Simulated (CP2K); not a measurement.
Crystal: TiS.

```xyz
2
Lattice="3.2672 0.0000 0.0000 -1.6336 2.8295 0.0000 0.0000 0.0000 3.2171" Properties=species:S:1:pos:R:3 pbc="T T T"
Ti    1.6336    0.9432    0.0000
S     0.0000    0.0000    1.6085
```

The cell comes from a database or a generator and needn't be the stable form of this composition.

* Program: CP2K 2026.2
* Task: single point
* Functional: PBE
* Potentials or basis: POTENTIAL_UZH Ti GTH-PBE-q12, S GTH-PBE-q6; TZVP-MOLOPT-PBE-GTH basis
* Density cutoff: 6123 eV
* k mesh: 9 × 9 × 8
* Occupations: fermi-dirac, width 0.05 eV
* Spin: no spin polarisation

On this cell: pressure 0.8 GPa; largest force under 0.003 eV/Å; band gap on the k mesh none (metal or under the smearing width).

The same run follows on a disturbed copy (atoms moved at random, drawn with an rms of 0.05 Å):

```
CELL_PARAMETERS angstrom
3.26717 0.00000 0.00000
-1.63359 2.82945 0.00000
0.00000 0.00000 3.21706
ATOMIC_POSITIONS crystal
Ti 0.66469 0.32228 0.99974
S 0.99691 0.99249 0.49199
```

**Question.** What changes?

**Answer.** The energy (extrapolated to zero smearing) moves by +1.6 meV/atom; pressure 0.9 GPa; largest force 0.226 eV/Å; band gap on the k mesh none (metal or under the smearing width).

Forces in eV/Å, atoms in the order of the input:
```
Ti  -0.094  0.097 -0.179
S    0.094 -0.099  0.180
```

Stress tensor (GPa, compression positive):
```
 1.22 -0.23  0.05
-0.23  0.73 -0.05
 0.05 -0.05  0.68
```

Caveats: the basis of atomic orbitals isn't converged, which shifts pressures, moduli and gaps.

Timing: of two timed runs behind this (PBE single point; inputs of 2 atoms), the shorter took 60 s of wall time and the longer 86 s, on one thread of Arm Neoverse V1. Launch command: `OMP_NUM_THREADS=1 cp2k.psmp -i tis_scf.inp -o tis_scf.out`. The hosts were shared with other jobs.
